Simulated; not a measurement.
Space group P4/nmm:1 (No. 129). a = 3.585 Å, b = 3.585 Å, c = 7.899 Å, α = 90.00°, β = 90.00°, γ = 90.00°
| atom | site | symmetry | x | y | z |
| --- | --- | --- | --- | --- | --- |
| Hf | 2c | 4mm | 0.0000 | 0.5000 | 0.2754 |
| Ge | 2a | -4m2 | 0.0000 | 0.0000 | 0.0000 |
| S | 2c | 4mm | 0.0000 | 0.5000 | 0.6188 |

Equation of state of this HfGeS structure (not necessarily the ground state), with shape and atoms relaxed at each volume where symmetry leaves them free. It has no gap at any of these volumes. Theory: DFT PBEsol, scalar-relativistic, plane waves, PAW.

Plane waves to 420 eV, a k mesh through Γ of 10×10×6 on the computed 6-atom cell and Gaussian smearing (0.10 eV); no spin polarisation.

```tsv
V (Å³/atom)	E − E(largest V) (meV/atom)	P (GPa)
15.903	5.60	9.67
16.410	-16.52	4.44
16.918	-23.35	0.00
17.425	-17.20	-3.77
17.933	0.00	-6.99
```

Question: Fit a third-order Birch–Murnaghan equation to E(V).

Answer: V0 = 16.92 Å³/atom, B0 = 136 GPa, B0' = 4.4.

Spin-orbit coupling is left out, which matters for the bands of heavy elements.

Wall-clock times with 6 atoms in the input, where recorded: PBEsol fixed-volume relaxation (7 runs), 87 s to 2 min each on one thread of Arm Neoverse V2; PBEsol cell relaxation, 4.5 min on one thread of Arm Neoverse V1. Each time covers all that its run computed. The hosts were shared with other jobs. The program was a development build.
